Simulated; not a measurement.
TiGeSb: the effect of target pressure

The system is TiGeSb.

```
Sb Ge Ti
1.0
     3.70220    0.00000    0.00000
     0.00000    3.70220    0.00000
     0.00000    0.00000    8.21370
Sb Ge Ti
2 2 2
Direct
  0.00000 0.50000 0.38444
  0.50000 0.00000 0.61556
  0.50000 0.50000 0.00000
  0.00000 0.00000 0.00000
  0.00000 0.50000 0.75125
  0.50000 0.00000 0.24875
```

Alike in all runs:

* Program: an electronic-structure code
* Task: relaxation of cell and atoms
* Functional: r2SCAN
* Potentials or basis: built-in PAW
* Cutoff: 500 eV (not typed: the program's choice for these potentials)
* k mesh: 7 × 7 × 4
* Occupations: fermi-dirac, width 0.05 eV
* Spin: no spin polarisation

Each run relaxes the cell or the atoms first.

Q: One run gave: relaxed volume 15.63 Å³/atom. Which target pressure did it use?
A. 2 GPa
B. 20 GPa
C. 0 GPa
D. 30 GPa
E. 5 GPa

A: D.

| target pressure | relaxed volume (Å³/atom) |
| --- | --- |
| 0 GPa | 18.82 |
| 2 GPa | 18.48 |
| 5 GPa | 18.04 |
| 10 GPa | 17.40 |
| 20 GPa | 16.40 |
| 30 GPa | 15.63 |

Caveats: the plane-wave basis is chosen anew once the cell has moved, so the energies of steps on either side of that aren't comparable; the PAW data sets come from PBE, with cores solved anew for the run's functional, which leaves a small shift of forces and pressure; the volume moved by over 15 % (some runs).

Time and hardware: 6 timed runs behind this (r2SCAN cell relaxation; inputs of 6 atoms) took 56 to 71 s of wall time each (median 66 s), on 2 threads of Arm Neoverse V2. Launch command: `dft run input.yaml --threads 2 --pin off --max-ram 5632MiB --backend cpu --events-out ev --progress --plain --runs-dir out`. The hosts were shared, and the program was a development build.
